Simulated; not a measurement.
A 16-atom cell of TiAl₂O₅ (Cmcm) from a materials database: a field-response calculation (clamped ions) in a PAW code (r2SCAN). The cell was relaxed beforehand with r2SCAN.

Input file:
```yaml
crystal:
  lattice:
    - [1.7959292305, -4.6732422757, 0.0]
    - [1.7959292305, 4.6732422757, 0.0]
    - [0.0, 0.0, 9.6703560769]
  atoms:
    - { symbol: Ti, position: [0.3159357568, 0.6840642432, 0.75] }
    - { symbol: Ti, position: [0.6840642432, 0.3159357568, 0.25] }
    - { symbol: Al, position: [0.3594863277, 0.6405136723, 0.4442616486] }
    - { symbol: Al, position: [0.6405136723, 0.3594863277, 0.5557383514] }
    - { symbol: Al, position: [0.3594863277, 0.6405136723, 0.0557383514] }
    - { symbol: Al, position: [0.6405136723, 0.3594863277, 0.9442616486] }
    - { symbol: O, position: [0.1874944754, 0.8125055246, 0.5665002992] }
    - { symbol: O, position: [0.8125055246, 0.1874944754, 0.4334997008] }
    - { symbol: O, position: [0.8125055246, 0.1874944754, 0.0665002992] }
    - { symbol: O, position: [0.1874944754, 0.8125055246, 0.9334997008] }
    - { symbol: O, position: [0.4554957595, 0.5445042405, 0.6170122624] }
    - { symbol: O, position: [0.5445042405, 0.4554957595, 0.3829877376] }
    - { symbol: O, position: [0.7359181282, 0.2640818718, 0.75] }
    - { symbol: O, position: [0.2640818718, 0.7359181282, 0.25] }
    - { symbol: O, position: [0.4554957595, 0.5445042405, 0.8829877376] }
    - { symbol: O, position: [0.5445042405, 0.4554957595, 0.1170122624] }
kpoints:
  mp_grid: { grid: [6, 6, 2] }
hamiltonian:
  xc: r2scan
scf:
  occupations: { method: fixed }
dielectric: {}
```

Question: It ran on 1 × NVIDIA H100 80GB HBM3 with 2 threads of AMD EPYC 7R13 Processor (Zen 3), on a shared host, load about 0.8 per core. About how long did it take, and how much host memory at the peak?

Answer: About 110 s, with a peak of 4.2 GiB.

Output, abridged:
```
Pseudopotential: Ti, paw, valence charge 12, recommended cutoff 500 eV (meta_gga)
Pseudopotential: Al, paw, valence charge 3, recommended cutoff 500 eV (meta_gga)
Pseudopotential: O, paw, valence charge 6, recommended cutoff 500 eV (meta_gga)
Functional definition: r2SCAN
Crystal: 16 atoms, lattice volume = 162.323 Å³
Basis set: ecut = 500 eV, 4121 PW (Γ)
Bands: 64, of which v1, the nominal top of the filled ones, is band 48 counted from 1 (47 counted from 0)
Symmetry: 8 space group operations
k-points: 40 of 72 (irreducible under 1 space group operation, time reversal used)
SCF iter   1: HF=-12882.384594 eV  Δρ=1.78e-2  dr2=6.59e-1
preconditioner: auto → Resta (q_TF=auto, 2.500 Å⁻¹)  ε∞=4.4  [insulator: Δε(μ)=3.955 eV  ℏωp=26.1 eV]
SCF iter   2: HF=-12882.937105 eV  Δρ=8.85e-3  dr2=7.14e-2
SCF iter   3: HF=-12882.932179 eV  Δρ=3.99e-3  dr2=1.40e-2
SCF iter   4: HF=-12882.932458 eV  Δρ=1.52e-3  dr2=2.65e-3
SCF iter   5: HF=-12882.932238 eV  Δρ=3.12e-4  dr2=1.32e-4
SCF iter   6: HF=-12882.931547 eV  Δρ=1.60e-4  dr2=4.20e-5
SCF iter   7: HF=-12882.931540 eV  Δρ=6.39e-5  dr2=8.28e-6
SCF iter   8: HF=-12882.931877 eV  Δρ=1.75e-5  dr2=4.56e-7
SCF iter   9: HF=-12882.931877 eV  Δρ=5.39e-6  dr2=5.65e-8
SCF iter  10: HF=-12882.931877 eV  Δρ=8.58e-7  dr2=1.29e-9
SCF iter  11: HF=-12882.931877 eV  Δρ=1.67e-7  dr2=4.04e-11
SCF 1 converged in 11 iterations: F = -12882.931877 eV  dr2 = 4.04e-11
SCF 1 converged in 6 iterations: F = -12882.569017 eV  dr2 = 2.26e-8
Free energy (F): -12882.931877 eV
Fermi energy:    6.539202 eV
--- Dielectric response (ions clamped): 3 representative field directions + reference, inside a basis on a mesh of 72 k-points ---
  ε∞ (high-frequency dielectric tensor):
        3.753684     0.000000     0.000000
        0.000000     3.705486     0.000000
        0.000000     0.000000     4.095095
  Born effective charges Z* (e; rows j = field, columns β = displacement):
    site 0:
         4.82613    0.00000    0.00000
         0.00000    4.17222    0.00000
         0.00000    0.00000    5.10801
    site 1:
         4.82613    0.00000    0.00000
         0.00000    4.17222    0.00000
         0.00000    0.00000    5.10801
    site 2:
         2.82815    0.00000    0.00000
         0.00000    3.11637   -0.01297
         0.00000    0.21273    3.45406
    site 3:
         2.82815    0.00000    0.00000
         0.00000    3.11637   -0.01297
         0.00000    0.21273    3.45406
    site 4:
         2.82815    0.00000    0.00000
         0.00000    3.11637    0.01297
         0.00000   -0.21273    3.45406
    site 5:
         2.82815    0.00000    0.00000
         0.00000    3.11637    0.01297
         0.00000   -0.21273    3.45406
    site 6:
        -2.26753    0.00000    0.00000
         0.00000   -1.80158    0.46983
         0.00000    0.11618   -2.28619
    site 7:
        -2.26753    0.00000    0.00000
         0.00000   -1.80158    0.46983
         0.00000    0.11618   -2.28619
    site 8:
        -2.26753    0.00000    0.00000
         0.00000   -1.80158   -0.46983
         0.00000   -0.11618   -2.28619
    site 9:
        -2.26753    0.00000    0.00000
         0.00000   -1.80158   -0.46983
         0.00000   -0.11618   -2.28619
    site 10:
        -1.05189    0.00000    0.00000
         0.00000   -2.70183   -0.94559
         0.00000   -1.05597   -2.84825
    site 11:
        -1.05189    0.00000    0.00000
         0.00000   -2.70183   -0.94559
         0.00000   -1.05597   -2.84825
    site 12:
        -3.84357    0.00000    0.00000
         0.00000   -1.39816    0.00000
         0.00000    0.00000   -1.74725
    site 13:
        -3.84357    0.00000    0.00000
         0.00000   -1.39816    0.00000
         0.00000    0.00000   -1.74725
    site 14:
        -1.05189    0.00000    0.00000
         0.00000   -2.70183    0.94559
         0.00000    1.05597   -2.84825
    site 15:
        -1.05189    0.00000    0.00000
         0.00000   -2.70183    0.94559
         0.00000    1.05597   -2.84825
  ε∞ is read to err by 2.2e-2, Z* by 2.0e-2 e
```

ε∞: 3.75, 3.71 and 4.10 along x, y and z. Born charges, averaged over directions: Ti +4.70, Al +3.13, O -2.33 to -2.12 e. The program notes that the ground state's band table doesn't vouch for all the bands that the response reads.

Calculated for a static, non-magnetic cell.
